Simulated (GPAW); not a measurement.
BaTaO3:

```
Ta Ba O
1.0
     4.13085    0.00000    0.00000
     0.00000    4.13085    0.00000
     0.00000    0.00000    4.13085
Ta Ba O
1 1 3
Direct
  0.50000 0.50000 0.50000
  0.00000 0.00000 0.00000
  0.50000 0.50000 0.00000
  0.50000 0.00000 0.50000
  0.00000 0.50000 0.50000
```

The cell comes from a database or a generator and needn't be the stable form of this composition.

- Program: GPAW 26.7.0
- Task: relaxation of cell and atoms
- Functional: PBEsol
- Dispersion: D4
- Potentials or basis: PAW data sets generated in the run's folder for this functional
- Cutoff: 800 eV
- Basis: pw
- k mesh: 6 × 6 × 6
- Occupations: fermi-dirac, width 0.05 eV
- Spin: no spin polarisation

At the start: pressure -8.3 GPa; volume 14.10 Å³/atom.

**Question.** How do energy, volume and symmetry change on relaxing?

**Answer.** Over 4 steps the energy falls by 16.9 meV/atom and the volume is 13.46 Å³/atom (-4.5 %); space group Pm-3m (No. 221, to 0.05 Å).

Step by step:
```
step  energy change (eV)  largest force (eV/Å)  pressure (GPa)  volume (Å³)
   1              0.0000                0.0000           -8.29        70.49
   2             -0.0211                0.0000           -7.28        70.05
   3             -0.0841                0.0000            0.51        67.12
   4             -0.0844                0.0000           -0.03        67.30
```

Final structure:
```
CELL_PARAMETERS angstrom
4.06756 0.00000 0.00000
0.00000 4.06756 0.00000
0.00000 0.00000 4.06756
ATOMIC_POSITIONS crystal
Ta 0.50000 0.50000 0.50000
Ba 0.00000 0.00000 0.00000
O 0.50000 0.50000 0.00000
O 0.50000 0.00000 0.50000
O 0.00000 0.50000 0.50000
```

Caveat: the real-space grid changes only in steps as the cell moves; an odd number of electrons without spin polarisation forces a metal; a magnetic or distorted state may lie lower; pairwise dispersion overbinds metals, which lowers pressure and volume.

The PBEsol+D4 cell relaxation behind this (5 atoms in its input) needed 2.5 min of wall time on one thread of Arm Neoverse V2. The host was shared with other jobs.
